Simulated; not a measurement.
# S-33 NMR of the central transition in Na2SO4

Cell: a Materials Project structure (computed, not necessarily an observed phase), taken as it stands.

Space group Cmcm (No. 63); a = 5.5688, b = 8.8280, c = 6.9012 Å.

```csv
site,Wyckoff,site symmetry,x,y,z
Na1,4c,m2m,0.5000,0.3103,0.2500
Na3,4b,2/m..,0.5000,0.0000,0.0000
S,4c,m2m,0.5000,0.6500,0.2500
O7,8f,m..,0.5000,0.2540,0.5765
O11,8g,..m,0.2165,0.0514,0.2500
```

One atom of each set is listed; the run and its k-mesh use a cell of 14 atoms with edges of 5.22, 5.22, 6.90 Å.

Computed with an electronic-structure code: DFT, r2SCAN, plane waves and PAW, scalar-relativistic, 500 eV cutoff, Γ-centred 5×5×3 k-points, Fermi–Dirac smearing 0.02 eV.

S-33 has I = 3/2 and Q = -69.40 mb (Pyykkö 2018); at 21.1 T its Larmor frequency is ν₀ = 69.0 MHz. Only the quadrupole interaction is simulated: positions count from each site's isotropic chemical shift, and J coupling is left out, as are shift anisotropy and dipolar coupling, which fast spinning averages.

Simulated pattern of one S site (fast magic-angle spinning, Gaussian broadening 0.03 kHz):

```json
{"offset (kHz)": "-0.8856", "height": "0"}
{"offset (kHz)": "-0.8563", "height": "2"}
{"offset (kHz)": "-0.8271", "height": "7"}
{"offset (kHz)": "-0.7979", "height": "9"}
{"offset (kHz)": "-0.7687", "height": "9"}
{"offset (kHz)": "-0.7394", "height": "9"}
{"offset (kHz)": "-0.7102", "height": "10"}
{"offset (kHz)": "-0.6810", "height": "13"}
{"offset (kHz)": "-0.6518", "height": "26"}
{"offset (kHz)": "-0.6225", "height": "31"}
{"offset (kHz)": "-0.5933", "height": "33"}
{"offset (kHz)": "-0.5641", "height": "36"}
{"offset (kHz)": "-0.5349", "height": "41"}
{"offset (kHz)": "-0.5056", "height": "48"}
{"offset (kHz)": "-0.4764", "height": "79"}
{"offset (kHz)": "-0.4472", "height": "100"}
{"offset (kHz)": "-0.4180", "height": "78"}
{"offset (kHz)": "-0.3888", "height": "70"}
{"offset (kHz)": "-0.3595", "height": "69"}
{"offset (kHz)": "-0.3303", "height": "70"}
{"offset (kHz)": "-0.3011", "height": "77"}
{"offset (kHz)": "-0.2719", "height": "94"}
{"offset (kHz)": "-0.2426", "height": "90"}
{"offset (kHz)": "-0.2134", "height": "70"}
{"offset (kHz)": "-0.1842", "height": "60"}
{"offset (kHz)": "-0.1550", "height": "54"}
{"offset (kHz)": "-0.1257", "height": "50"}
{"offset (kHz)": "-0.0965", "height": "46"}
{"offset (kHz)": "-0.0673", "height": "43"}
{"offset (kHz)": "-0.0381", "height": "30"}
{"offset (kHz)": "-0.0088", "height": "4"}
{"offset (kHz)": "0.0204", "height": "0"}
```

Problem. Which |C_Q| and η does the pattern imply?

Solution. The pattern spans 0.814 kHz before broadening and its centre of gravity is at -0.351 kHz, which fixes P_Q; the places of the horns and steps fix η. That gives P_Q = 0.984 MHz, |C_Q| = 0.946 MHz and η = 0.50. The sign of C_Q can't be read from the pattern.

The largest force is 0.3 eV/Å, so the atoms aren't at the calculated equilibrium and relaxing them would move these values.

Hardware: 1 thread of Intel Xeon Platinum 8488C (Sapphire Rapids) (x86_64; 16 cores open to the job, memory cap 2.5 GiB, no GPU), a shared host with a load of 0.3 a core. Wall time 22 s, CPU time 21 s, peak memory 0.91 GiB.
